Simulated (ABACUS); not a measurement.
The system is GdP.

```
CELL_PARAMETERS angstrom
0.00000 2.86994 2.86994
2.86994 0.00000 2.86994
2.86994 2.86994 0.00000
ATOMIC_POSITIONS crystal
Gd 0.00000 0.00000 0.00000
P 0.50000 0.50000 0.50000
```

The cell comes from a database or a generator and needn't be the stable form of this composition.

- Program: ABACUS 3.10.1
- Task: single point
- Functional: PBE
- Potentials or basis: PseudoDojo NC SR 0.4.1 PBE standard, lanthanides 3+ (f in core)
- Cutoff: 707 eV
- Density cutoff: 2830 eV
- Basis: plane waves
- k mesh: 8 × 8 × 8
- Occupations: fermi-dirac, width 0.05 eV
- Spin: collinear spin, ferromagnetic start
- Starting moments: [1.0, 1.0] μB

On this cell: largest force zero by symmetry; net moment 0.00 μB per cell; band gap on the k mesh none (metal or under the smearing width).

The same run follows on a disturbed copy (atoms moved at random, drawn with an rms of 0.05 Å):

```
Gd P
1.0
     0.00000    2.86994    2.86994
     2.86994    0.00000    2.86994
     2.86994    2.86994    0.00000
Gd P
1 1
Direct
  0.01525 0.99141 0.99629
  0.50387 0.48165 0.50204
```

Task: What does the disturbed cell give?

Result: The energy (extrapolated to zero smearing) moves by +4.8 meV/atom; largest force 0.290 eV/Å; net moment 0.00 μB per cell; band gap on the k mesh none (metal or under the smearing width).

Forces on the atoms (eV/Å):
```
Gd  -0.052 -0.073 -0.275
P    0.052  0.073  0.275
```

Caveats: all typed moments are zero, and the program then starts from 1 μB on every atom; spin-orbit coupling is left out, which moves the levels of the heavy elements; the 4f electrons are frozen in the core as for a trivalent ion, so they carry no moment and show no levels; there are fewer bands than atomic start orbitals, so a level may be missed at k points of high symmetry (some runs).

Of two timed runs behind this (PBE single point; inputs of 2 atoms), the shorter needed 7.4 s of wall time and the longer 72 s, on 4 MPI ranks of Intel Xeon Platinum 8488C (Sapphire Rapids). Launch command: `OMP_NUM_THREADS=1 mpirun -np 4 abacus > log`. The hosts were shared with other jobs, which can slow a run.
